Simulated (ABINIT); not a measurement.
The system is SmS.

```
CELL_PARAMETERS angstrom
0.00000 2.94000 2.94000
2.94000 0.00000 2.94000
2.94000 2.94000 0.00000
ATOMIC_POSITIONS crystal
Sm 0.50000 0.50000 0.50000
S 0.00000 0.00000 0.00000
```

```yaml
Program: ABINIT 10.8.3 (patched build)
Task: relaxation of cell and atoms
Functional: LDA
Potentials_or_basis: JTH PAW LDA v2.0
Cutoff: 544 eV
k_mesh: 6 × 6 × 6
Occupations: fermi-dirac, width 0.05 eV
Spin: collinear spin, ferromagnetic start
Starting_moments: "[5.0, 0.0] μB"
```

At the start: pressure -7.5 GPa; volume 25.41 Å³/atom.

How do energy, volume and symmetry change on relaxing?

Over 6 steps the energy falls by 86.4 meV/atom and the volume is 22.16 Å³/atom (-12.8 %); space group Fm-3m (No. 225, to 0.05 Å); moment 5.77 μB per cell.

Step by step:
```
step  energy change (eV)  largest force (eV/Å)  pressure (GPa)  volume (Å³)
   1              0.0000                0.0000           -7.55        50.82
   2             -0.0514                0.0000           -6.58        49.66
   3             -0.1672                0.0000            1.80        43.31
   4             -0.1726                0.0000           -0.30        44.49
   5             -0.1727                0.0000           -0.01        44.32
   6             -0.1727                0.0000            0.00        44.31
```

Final structure:
```cif
data_structure
_symmetry_space_group_name_H-M 'P 1'
_symmetry_Int_Tables_number 1
_cell_length_a 3.9720
_cell_length_b 3.9720
_cell_length_c 3.9720
_cell_angle_alpha 60.000
_cell_angle_beta 60.000
_cell_angle_gamma 60.000
_cell_volume 44.31
loop_
_atom_site_label
_atom_site_type_symbol
_atom_site_fract_x
_atom_site_fract_y
_atom_site_fract_z
_atom_site_occupancy
Sm1 Sm 0.50000 0.50000 0.50000 1
S1 S 0.00000 0.00000 0.00000 1
```

Caveat: the magnetic or orbital state may not be the lowest; the volume moved by -13 % from the deposited cell, more than functionals usually miss; without U or exact exchange the f levels are misplaced, which can close gaps and shift moments and volumes.

Timing: a run of the LDA cell relaxation behind this (2 atoms in its input) took 2 min on 4 MPI ranks of Arm Neoverse V1. The command was `mpirun --bind-to none -np 4 abinit run.abi > log 2>&1`. The host was shared, so the time is rough.
